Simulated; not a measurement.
Bi: the effect of functional

The system is Bi.

```
Bi
1.0
     3.28099    0.00000    0.00000
     0.00000    3.26404    0.00000
    -0.08151    0.00000    6.52869
Bi
2
Direct
  0.54425 0.00000 0.74958
  0.45575 0.00000 0.25042
```

This isn't the form of Bi at room conditions, which is rhombohedral.

The cell isn't the ideal one: volume scaled by 1.04.

Alike in all runs:

| Quantity | Value |
| --- | --- |
| Program | unnamed code |
| Task | single point |
| Potentials or basis | all-electron LAPW, scalar-relativistic |
| Cutoff | 182 eV (chosen from the basis error) |
| Basis error allowed | 0.001 eV/atom |
| k mesh | 8 × 8 × 4 |
| Occupations | fermi-dirac, width 0.05 eV |
| Spin | no spin polarisation |

```csv
functional,pressure (GPa),largest force (eV/Å)
LDA,-3.5,0.03
PBEsol,?,?
r2SCAN,-0.9,0.03
```

What does the run with functional PBEsol give?

Pressure -2.3 GPa; largest force 0.02 eV/Å.

Timing: 3 timed runs behind this (inputs of 2 atoms) needed 21 to 25 s of wall time each, on one thread of Intel Xeon Platinum 8488C (Sapphire Rapids). The hosts were shared with other jobs. The program was a development build.
